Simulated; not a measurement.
## ZrB2: the effect of functional

The system is ZrB2.

```
CELL_PARAMETERS angstrom
3.19099 0.00000 0.00000
-1.59550 2.76348 0.00000
0.00000 0.00000 3.55640
ATOMIC_POSITIONS crystal
Zr 0.00000 0.00000 0.00000
B 0.66667 0.33333 0.50000
B 0.33333 0.66667 0.50000
```

The cell isn't the ideal one: volume scaled by 1.02.

Alike in all runs:

```yaml
Program: an electronic-structure code
Task: single point
Potentials_or_basis: all-electron LAPW, scalar-relativistic
Basis_error_allowed: 0.002 eV/atom
k_mesh: 10 × 10 × 8
Occupations: fermi-dirac, width 0.05 eV
Spin: no spin polarisation
```

Q: One run gave: pressure -8.5 GPa. Which functional did it use?
A. PBEsol
B. LDA
C. r2SCAN

A: A.

| functional | cutoff | pressure (GPa) |
| --- | --- | --- |
| LDA | 255 eV (chosen from the basis error) | -13.1 |
| PBEsol | 252 eV (chosen from the basis error) | -8.5 |
| r2SCAN | 252 eV (chosen from the basis error) | -3.9 |

Cost: 3 timed runs behind this (inputs of 3 atoms) took 4.7 to 6.3 s of wall time each, on 2 threads of Arm Neoverse V1 or Arm Neoverse V2. The hosts were shared with other jobs. The program was a development build.
